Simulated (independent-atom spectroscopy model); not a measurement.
**Te₂Pt: microprobe k-ratios**

Material: Te₂Pt, density 10.261 g/cm³ (from a cell in the Crystallography Open Database). k-ratios are calculated against notional pure-element standards by Monte Carlo with 8000 tracks; absorption is included, secondary fluorescence is not, and H to Be give no line.

Input settings:

```yaml
task: "epma"
elements: ["Te", "Pt"]
counts: [2, 1]
density: 10.261   # g/cm^3
beam_energy: 15.0   # keV
take_off_angle: 40   # deg
```

Beam 15 keV at normal incidence, take-off angle 40°.

| line | mass share (%) | k-ratio | k / mass fraction | escaping fraction | mean depth (nm) |
| --- | --- | --- | --- | --- | --- |
| Te Lα | 56.7 | 0.530 | 0.94 | 0.83 | 160 |
| Pt Mα | 43.3 | 0.381 | 0.88 | 0.69 | 180 |

Run: 0.44 s of CPU time on 1 thread of Intel(R) Xeon(R) Processor @ 2.60GHz (shared host), peak memory 0.87 GiB. The time includes the standards where they had not yet been cached.
